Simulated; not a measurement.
Input of a run:

input.yaml

```yaml
crystal:
  lattice:
    - [0.0, 3.0845, 3.0845]
    - [3.0845, 0.0, 3.0845]
    - [3.0845, 3.0845, 0.0]
  atoms:
    - { symbol: I, position: [0.5, 0.5, 0.5] }
    - { symbol: Ag, position: [0.0, 0.0, 0.0] }
kpoints:
  mp_grid: { grid: [8, 8, 8] }
scf:
  occupations: { method: fermi_dirac, width: 0.05 }
hamiltonian:
  xc: pbesol
  pseudopotentials: { kind: all_electron, lapw: { basis_error: 0.001 } }
  hubbard:
    sites: [{ species: Ag, l: d, u_eff: 8 }]
    double_counting: fll
    projectors: ortho-atomic
output:
  forces: true
  stress: true
  eigenvalues: true
  dos: { projected: false, de: 0.1, e_range: [-20, 10] }
  hubbard: {}
```

Potentials or basis: all-electron LAPW, scalar-relativistic.

Run with:

```console
$ dft run input.yaml --threads 1 --pin off --max-ram 3072MiB --backend cpu --events-out ev --progress --plain --runs-dir out
```

Q: Predict the band gap on the k mesh.

A: 1.28 eV, indirect (least direct gap 2.17 eV).

Q: Estimate the pressure.

A: -2.3 GPa.

States per cell in windows of 0.5 eV (zero at the valence-band top; states under -8 eV left out):
```
from (eV)  total
     -8.0   0.00
     -7.5   0.00
     -7.0   0.65
     -6.5   8.72
     -6.0   0.64
     -5.5   0.00
     -5.0   0.00
     -4.5   0.00
     -4.0   0.04
     -3.5   0.97
     -3.0   0.75
     -2.5   0.55
     -2.0   0.86
     -1.5   1.05
     -1.0   1.10
     -0.5   0.68
      0.0   0.00
      0.5   0.00
      1.0   0.00
      1.5   0.07
      2.0   0.15
      2.5   0.25
      3.0   0.46
      3.5   0.59
      4.0   0.49
      4.5   0.03
      5.0   0.42
      5.5   0.58
      6.0   0.98
      6.5   0.68
      7.0   1.36
      7.5   0.99
```

Caveat: spin-orbit coupling is left out, which moves the levels of the heavy elements. A k mesh can miss the band edges.

Run time: the run behind this (2 atoms in its input) needed 12 s of wall time on one thread of Arm Neoverse V1, with a peak memory of 0.32 GiB. The host was shared, and the program was a development build.
